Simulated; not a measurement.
# WN2: a listed cell, distorted in several ways, part 2 of 2

Aim: see how energy, forces, stress and gap of WN2 answer to further strains and shifts, swapped elements. Nothing is relaxed unless a step says so.

DFT PBE, scalar-relativistic, plane waves, PAW. The steps go on from the part before.

### 5 A distortion that keeps the symmetry

What differs from the listed cell: strain xx, yy, zz, yz, xz, xy = +1.0, +1.0, +2.5, +0.0, +0.0, +0.0 %; atoms moved by 0.10 Å root mean square, at most 0.12 Å.

input.yaml

```yaml
crystal:
  lattice:
    - [1.4596949027, 0.842755245, 5.6042660839]
    - [-1.4596949027, 0.842755245, 5.6042660839]
    - [0.0, -1.68551049, 5.6042660839]
  atoms:
    - { symbol: W, position: [0.0, 0.0, 0.0] }
    - { symbol: "N", position: [0.169532048, 0.169532048, 0.169532048] }
    - { symbol: "N", position: [0.830467952, 0.830467952, 0.830467952] }
basis:
  ecutwfc: 420
kpoints:
  mp_grid: { grid: [18, 18, 18] }
hamiltonian:
  xc: pbe
scf:
  occupations: { method: gaussian, width: 0.1 }
output:
  forces: true
  stress: true
  eigenvalues: true
```

The program printed:

```text
Warning: RAYON_NUM_THREADS=1 ignored (pool sized by the plan → 1); use --threads N
basis.fft_grid_basis auto: the FFT boxes are laid along the combinations [[1, 0, -1], [0, 1, -1], [0, 0, 1]] of the cell's own vectors, 2.919, 2.919 and 5.852 Å long. The dense box has 20×20×40 points. Along the cell's own vectors, as sized, it would have 40×40×40, 4.00 times as many. Of the 12 symmetry operations that the crystal satisfies within crystal.symmetry.tolerance (time reversal apart; of a slab, those that keep its plane) the dense box along the cell's own vectors carries 12, and the one as laid loses 8 of those. basis.fft_grid_basis: typed keeps the cell's own vectors: state it where this run's energies or levels are differenced outside the engine with another run's, or held beside a run that keeps those vectors.
Engine: dft, aarch64-unknown-linux-gnu
Pseudopotentials: kind: paw
Pseudopotential: W, paw, valence charge 14, recommended cutoff 420 eV (normal), W.paw
Pseudopotential: N, paw, valence charge 5, recommended cutoff 420 eV (normal), N.paw
Functional definition: PBE
  parameter kappa = 0.804
  parameter beta = 0.06672455060314922
  exchange = pbe_x(kappa = kappa, mu = beta*pi^2/3)
  correlation = pbe_c(beta = beta)
Crystal: 3 atoms, lattice volume = 41.365 Å³
Basis set: ecut = 420 eV, 793 PW (Γ), FFT grids on a1−a3, a2−a3, a3, exchange–correlation on 40×40×80 points (8 copies of the dense FFT grid, shifted against one another)
Bands: 16, of which v1, the nominal top of the filled ones, is band 12 counted from 1 (11 counted from 0)
Symmetry: 12 space group operations
Space group: R-3m (ITA 166), of the structure as read, at distance tolerance 3.5e-5 Å
k-points: 580 of 5832
Non-local potential: W, projectors of the file, l = 0: 3, l = 1: 2, l = 2: 2, l = 3: 1
Non-local potential: N, projectors of the file, l = 0: 2, l = 1: 2, l = 2: 1
PAW form: soft (Blöchl's): semilocal exchange-correlation on the pseudo side does not see the compensation charge
PAW one-centre angular grid: W, 590 points (default); XC on 64 Gauss nodes
PAW one-centre angular grid: N, 110 points (default); XC on 64 Gauss nodes
Initial density: superposition of atomic densities (neutral atoms: chi_scale 0, normalization atom), corrected by the library's trained network
Initial wavefunctions: pseudopotential atomic-orbital guess
Functional: x = pbe(κ = 0.804, μ = 0.2195149727645171), c = pbe(β = 0.06672455060314922)
SCF iter   1: F=—  HF=-11144.281315 eV  |F-HF|=—  |Δ(HF+E_count)|=         —  Δρ=9.36e-3  dr2=1.32e-2  ethr=1.77e-3  ⟨swp⟩=5.0  Hψ=40155  notcnv=0
preconditioner: auto → none  [metal: Δε(μ)=0.001 eV  Ē_g=7.931 eV  σ=0.100 eV  W_gap=0.01  n_scr=4 (ndim 8)  ℏωp=23.1 eV  f_vac=0.000  D(μ)=2.37/eV (n_scr^D=28)  sad-step TF]
SCF iter   2: F=—  HF=-11144.280695 eV  |F-HF|=—  |Δ(HF+E_count)|=   6.20e-4  Δρ=4.98e-3  dr2=4.40e-3  ethr=5.50e-5  ⟨swp⟩=1.2  Hψ=14212  notcnv=0
SCF iter   3: F=—  HF=-11144.279971 eV  |F-HF|=—  |Δ(HF+E_count)|=   7.24e-4  Δρ=3.96e-4  dr2=2.72e-5  ethr=1.84e-5  ⟨swp⟩=2.4  Hψ=13336  notcnv=0
SCF iter   4: F=—  HF=-11144.279960 eV  |F-HF|=—  |Δ(HF+E_count)|=   1.10e-5  Δρ=9.33e-5  dr2=2.81e-6  ethr=1.13e-7  ⟨swp⟩=2.0  Hψ=15657  notcnv=0
iter 5 did not close the SCF: its close was put off for the readings that it lacked (scf_convergence_deferred on its scf_iter line)
SCF iter   5: F=-11144.279960 eV  HF=-11144.279960 eV  |F-HF|=2.40e-8  |Δ(HF+E_count)|=   1.83e-7  Δρ=1.46e-5  dr2=3.71e-8  ethr=1.17e-8  ⟨swp⟩=2.8  Hψ=15013  notcnv=0
SCF iter   6: F=-11144.279960 eV  HF=-11144.279960 eV  |F-HF|=1.68e-9  |Δ(HF+E_count)|=   3.05e-8  Δρ=2.27e-6  dr2=2.47e-9  ethr=1.55e-10  ⟨swp⟩=2.1  Hψ=31800  notcnv=0
SCF 1 converged in 6 iterations: F = -11144.279960 eV  dr2 = 2.47e-9
SCF converged after 6 iterations
Free energy (F): -11144.279960 eV
Harris-Foulkes:  -11144.279960 eV  (|F-HF|=1.68e-9)
Internal energy: -11144.268362 eV  (E = F + TS)
E sigma→0 (E₀):  -11144.274161 eV
Entropy (-TS):   -0.011598 eV (-3.866 meV/atom)
Fermi energy:    10.869581 eV
--- Per-component energies (eV) ---
  E_band       = -216.493437
  E_kinetic    = 684.124961
  E_local      = -1303.465023  (includes V_loc(G=0)·N_el)
  E_nonlocal   = 96.287595
  E_hartree    = 422.529580
  E_xc         = -378.465815
  E_vxc        = -380.015611  (∫ρ·V_xc dr)
  E_paw        = -8812.894222  (= ΣΔE_a)
  E_vpaw       = -158.484628  (= ΣTr[D̂ρ^β])
  E_aug_tail   = 0.000061  (compensation charges beyond the density's cutoff)
  E_ewald      = -1852.385499
  E_smearing   = -0.011598  (= −TS)
  E_closure    = 0.000000  (closes the sum)
  Σ components = -11144.279960   (vs F -11144.279960, Δ=0.00e0)
--- Forces (eV/Å), atoms counted from 1 ---
  atom   1  W      0.00000000     0.00000000    -0.00000000
  atom   2  N      0.00000000     0.00000000    -1.25541015
  atom   3  N     -0.00000000    -0.00000000     1.25541015
  max |Σ_I F_I| component: 2.22e-16 eV/Å
--- Stress (GPa, compression-positive) ---
      -19.903432       0.000000       0.000000
        0.000000     -19.903432      -0.000000
       -0.000000      -0.000000     -20.612170
  P = ⅓ Tr σ = -20.1397 GPa (-201.397 kbar)
--- Band table (eV; the first three rows and the last of 580) ---
  k-point 0: bands = ["-63.3935", "-27.8466", "-27.0626", "-27.0626", "-9.0669", "4.0596", "4.8608", "5.4407", "5.5079", "5.5079", "10.1841", "10.7801", "10.7801", "13.3036", "13.3036", "13.3541"]
  k-point 1: bands = ["-63.3920", "-27.8439", "-27.0835", "-27.0675", "-9.0166", "3.9646", "4.4548", "4.9911", "5.4370", "6.5653", "10.2204", "10.6852", "10.8773", "12.9928", "13.2718", "13.2723"]
  k-point 2: bands = ["-63.3877", "-27.8361", "-27.1435", "-27.0816", "-8.8663", "3.0242", "4.3281", "5.2433", "5.3611", "7.5535", "10.3146", "10.4456", "11.1655", "12.3460", "13.0658", "13.1873"]
  k-point 579: bands = ["-63.3935", "-27.8470", "-27.0626", "-27.0626", "-9.0383", "3.0065", "5.3479", "5.5162", "5.5162", "5.9339", "10.7641", "10.7641", "12.2618", "12.6333", "13.1695", "13.1695"]
```

It took 18 s on 1 thread of an Arm CPU, shared host; peak memory 0.56 GiB.

### 6 A distortion of lower symmetry

What differs from the listed cell: strain xx, yy, zz, yz, xz, xy = +0.1, -1.3, -1.6, -0.5, -0.2, -0.4 %; atoms moved by 0.10 Å root mean square, at most 0.12 Å.

input.yaml

```yaml
crystal:
  lattice:
    - [1.431750436, 0.791606404, 5.3737453245]
    - [-1.4602710834, 0.8038888977, 5.3794097216]
    - [-0.0036233721, -1.6729033488, 5.3883907963]
  atoms:
    - { symbol: W, position: [0.0, 0.0, 0.0] }
    - { symbol: "N", position: [0.202510708, 0.1771416466, 0.1372314669] }
    - { symbol: "N", position: [0.797489292, 0.8228583534, 0.8627685331] }
basis:
  ecutwfc: 420
kpoints:
  mp_grid: { grid: [14, 14, 14] }
hamiltonian:
  xc: pbe
scf:
  occupations: { method: gaussian, width: 0.1 }
output:
  forces: true
  stress: true
  eigenvalues: true
```

The program printed:

```text
Warning: RAYON_NUM_THREADS=1 ignored (pool sized by the plan → 1); use --threads N
basis.fft_grid_basis auto: the FFT boxes are laid along the combinations [[1, 0, -1], [0, 1, -1], [1, 0, 0]] of the cell's own vectors, 2.852, 2.873 and 5.617 Å long. The dense box has 20×20×40 points. Along the cell's own vectors, as sized, it would have 40×40×40, 4.00 times as many. basis.fft_grid_basis: typed keeps the cell's own vectors: state it where this run's energies or levels are differenced outside the engine with another run's, or held beside a run that keeps those vectors.
[... 9 set-up lines as earlier in the session ...]
Crystal: 3 atoms, lattice volume = 38.443 Å³
Basis set: ecut = 420 eV, 763 PW (Γ), FFT grids on a1−a3, a2−a3, a1, exchange–correlation on 40×40×80 points (8 copies of the dense FFT grid, shifted against one another)
Bands: 16, of which v1, the nominal top of the filled ones, is band 12 counted from 1 (11 counted from 0)
Symmetry: 2 space group operations
Space group: P-1 (ITA 2), of the structure as read, at distance tolerance 3.4e-5 Å
k-points: 1376 of 2744
[... 8 set-up lines as earlier in the session ...]
SCF iter   1: F=—  HF=-11144.560431 eV  |F-HF|=—  |Δ(HF+E_count)|=         —  Δρ=9.91e-3  dr2=2.27e-2  ethr=1.77e-3  ⟨swp⟩=5.0  Hψ=94881  notcnv=0
preconditioner: auto → none  [metal: Δε(μ)=0.000 eV  Ē_g=8.257 eV  σ=0.100 eV  W_gap=0.00  n_scr=4 (ndim 8)  ℏωp=24.0 eV  f_vac=0.000  D(μ)=2.42/eV (n_scr^D=28)  sad-step TF]
SCF iter   2: F=—  HF=-11144.558754 eV  |F-HF|=—  |Δ(HF+E_count)|=   1.68e-3  Δρ=5.11e-3  dr2=1.38e-2  ethr=9.47e-5  ⟨swp⟩=1.0  Hψ=33024  notcnv=0
SCF iter   3: F=—  HF=-11144.557063 eV  |F-HF|=—  |Δ(HF+E_count)|=   1.69e-3  Δρ=1.00e-3  dr2=2.14e-4  ethr=5.74e-5  ⟨swp⟩=1.1  Hψ=22697  notcnv=0
SCF iter   4: F=—  HF=-11144.557048 eV  |F-HF|=—  |Δ(HF+E_count)|=   1.45e-5  Δρ=2.50e-4  dr2=3.37e-5  ethr=8.92e-7  ⟨swp⟩=2.6  Hψ=34742  notcnv=0
SCF iter   5: F=—  HF=-11144.557046 eV  |F-HF|=—  |Δ(HF+E_count)|=   1.90e-6  Δρ=7.27e-5  dr2=3.20e-6  ethr=1.40e-7  ⟨swp⟩=1.0  Hψ=22262  notcnv=0
SCF iter   6: F=—  HF=-11144.557047 eV  |F-HF|=—  |Δ(HF+E_count)|=   9.83e-8  Δρ=1.52e-5  dr2=1.24e-7  ethr=1.33e-8  ⟨swp⟩=1.2  Hψ=23193  notcnv=0
SCF iter   7: F=-11144.557047 eV  HF=-11144.557047 eV  |F-HF|=1.44e-10  |Δ(HF+E_count)|=   1.69e-8  Δρ=1.91e-6  dr2=9.31e-10  ethr=4.17e-10  ⟨swp⟩=4.5  Hψ=72526  notcnv=0
SCF 1 converged in 7 iterations: F = -11144.557047 eV  dr2 = 9.31e-10
SCF converged after 7 iterations
Free energy (F): -11144.557047 eV
Harris-Foulkes:  -11144.557047 eV  (|F-HF|=1.44e-10)
Internal energy: -11144.544784 eV  (E = F + TS)
E sigma→0 (E₀):  -11144.550915 eV
Entropy (-TS):   -0.012263 eV (-4.088 meV/atom)
Fermi energy:    12.175894 eV
--- Per-component energies (eV) ---
  E_band       = -190.685218
  E_kinetic    = 688.813561
  E_local      = -1230.833178  (includes V_loc(G=0)·N_el)
  E_nonlocal   = 96.267690
  E_hartree    = 398.002405
  E_xc         = -379.841352
  E_vxc        = -381.884924  (∫ρ·V_xc dr)
  E_paw        = -8813.374642  (= ΣΔE_a)
  E_vpaw       = -159.053038  (= ΣTr[D̂ρ^β])
  E_aug_tail   = 0.000098  (compensation charges beyond the density's cutoff)
  E_ewald      = -1903.579366
  E_smearing   = -0.012263  (= −TS)
  E_closure    = 0.000000  (closes the sum)
  Σ components = -11144.557047   (vs F -11144.557047, Δ=0.00e0)
--- Forces (eV/Å), atoms counted from 1 ---
  atom   1  W      0.00000000     0.00000000     0.00000000
  atom   2  N      1.62681281    -0.10524998    -0.50927584
  atom   3  N     -1.62681281     0.10524998     0.50927584
  max |Σ_I F_I| component: 0.00e0 eV/Å
--- Stress (GPa, compression-positive) ---
      -19.467556      -6.219980       1.232291
       -6.219980      -7.212314      -0.697924
        1.232292      -0.697924     -17.885952
  P = ⅓ Tr σ = -14.8553 GPa (-148.553 kbar)
--- Band table (eV; the first three rows and the last of 1376) ---
  k-point 0: bands = ["-62.0850", "-26.5769", "-25.7300", "-25.6810", "-8.5891", "4.5424", "4.7414", "5.9381", "7.2434", "8.5144", "11.5167", "11.8501", "12.1752", "12.4203", "14.5325", "14.6759"]
  k-point 1: bands = ["-62.0818", "-26.5713", "-25.7436", "-25.7193", "-8.5122", "4.4840", "4.7108", "6.1551", "6.4347", "9.1787", "11.5874", "11.9222", "12.0993", "12.5387", "14.2269", "14.4784"]
  k-point 2: bands = ["-62.0729", "-26.5558", "-25.8426", "-25.7643", "-8.2858", "4.0144", "4.7164", "5.4956", "6.7717", "9.7977", "11.5425", "11.7813", "12.5701", "12.9810", "13.2791", "14.2962"]
  k-point 1375: bands = ["-62.0850", "-26.5777", "-25.7300", "-25.6810", "-8.5454", "3.5008", "4.7722", "7.0002", "7.0823", "8.5334", "11.8000", "12.0474", "12.5729", "13.4520", "13.9173", "14.5998"]
```

Run time: 38 s. Hardware: 1 thread of an Arm CPU, shared host; peak memory 0.89 GiB.

### 7 Results

This closing draws on all 2 parts.

| step | case | energy (meV/atom) | pressure (GPa) | largest force (eV/Å) | gap on the mesh (eV) |
| --- | --- | --- | --- | --- | --- |
| 2 | a distortion of lower symmetry | +0.0 | -18.6 | 2.46 | 0.00 |
| 4 | substitution of an element, cell strained: W → Mo | n/a | -29.9 | 0.36 | 0.00 |
| 5 | a distortion that keeps the symmetry | +249.1 | -20.1 | 1.26 | 0.00 |
| 6 | a distortion of lower symmetry | +156.8* | -14.9 | 1.71 | 0.00 |

Energies are counted from step 2, with the smearing taken to zero; a star marks another k mesh, which can shift energies by itself, so starred rows don't rank against the others. Other atoms or functionals have another zero of energy (n/a). A gap of 0.00 means none on the mesh at this level.

What this shows: Among the distorted cells of the listed formula and level the largest force, 2.46 eV/Å, acts on N2 in step 2. The distorted cells of the listed formula and level show no gap on the mesh. The runs treat W without spin-orbit coupling.
